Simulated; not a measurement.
## Ta (Im-3m), two-dimensional strain map

Theory: DFT PBE, scalar-relativistic, plane waves, PAW. The runs took a 420 eV cutoff, a Γ-centred 20×20×20 mesh and Gaussian smearing (0.15 eV). Spin–orbit coupling is left out, which can shift energies with elements as heavy as these. No spin polarisation. Energies are free energies at this smearing, counted from the undisturbed cell; pressure is positive in compression.

Zero of the scan (as given, not relaxed at this level; it stands at 3.1 GPa):

```
CELL_PARAMETERS angstrom
-1.65128 1.65128 1.65128
1.65128 -1.65128 1.65128
1.65128 1.65128 -1.65128
ATOMIC_POSITIONS crystal
Ta 0.00000 0.00000 0.00000
```

The cell is strained by p along both x and y and by q along z, fractional coordinates fixed. Points are written (p, q).

p was sampled at -0.080, -0.040, 0.000, 0.040, 0.080 and q at -0.080, -0.040, 0.000, 0.040, 0.080.

**Question.** Where on the computed points is the energy highest, and how high?

**Answer.** At (-0.080, -0.080): 911.2 meV/atom.

**Question.** Away from (0, 0), which computed point is lowest?

**Answer.** (0.000, 0.040): 9.8 meV/atom.

The map, in meV/atom:

| p \ q | -0.080 | -0.040 | 0.000 | 0.040 | 0.080 |
| --- | --- | --- | --- | --- | --- |
| -0.080 | 911.2 | 638.9 | 448.2 | 321.4 | 246.2 |
| -0.040 | 411.3 | 228.1 | 117.6 | 65.1 | 57.2 |
| 0.000 | 145.1 | 42.2 | 0.0 | 9.8 | 58.5 |
| 0.040 | 53.1 | 25.6 | 45.3 | 107.0 | 202.1 |
| 0.080 | 91.7 | 129.5 | 208.2 | 316.5 | 450.9 |

Timing: 25 of the runs behind this (PBE single point) needed 1.7 to 7.7 s of wall time each (median 4.6 s), on one thread of Arm Neoverse V2 or Intel Xeon Platinum 8488C (Sapphire Rapids). Launch command: `dft run input.yaml --threads 1 --pin off --max-ram 2560MiB --backend cpu --events-out ev --progress --plain --runs-dir out`. The hosts were shared, and the program was a development build.
